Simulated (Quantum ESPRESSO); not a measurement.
CdS (Greenockite):

```
Cd S
1.0
     4.15000    0.00000    0.00000
    -2.07500    3.59401    0.00000
     0.00000    0.00000    6.73700
Cd S
2 2
Direct
  0.66667 0.33333 0.50000
  0.33333 0.66667 0.00000
  0.66667 0.33333 0.87500
  0.33333 0.66667 0.37500
```

Base run:

```yaml
Program: Quantum ESPRESSO 7.5
Functional: PBE
Potentials_or_basis: PseudoDojo 0.4 FR PBE standard
Cutoff: 1388 eV
Density_cutoff: 5551 eV
k_mesh: 6 × 6 × 3
Occupations: fermi-dirac, width 0.05 eV
Spin: spin-orbit coupling, no magnetisation
```

Its results: band gap on the k mesh 1.18 eV, direct; largest force 0.068 eV/Å.

Q: The run is repeated on the same cell with these changes: k mesh from 6 × 6 × 3 to 2 × 2 × 1. What comes out?

A: Band gap on the k mesh 1.10 eV, direct; largest force 0.069 eV/Å.

Caveats: some runs use coarse meshes; some levels on the path didn't converge (some runs); an odd mesh through Γ misses points on the zone boundary, where band edges often lie (some runs).

Not every run made on this cell is shown here.

Wall times with 4 atoms in the input: PBE single point with spin-orbit coupling, 48 s on 2 MPI ranks of Arm Neoverse V1; PBE band structure with spin-orbit coupling, 21 min on one thread of Intel Xeon 6975P-C (Granite Rapids). Each time covers all that its run computed. The hosts were shared, so the times are rough.
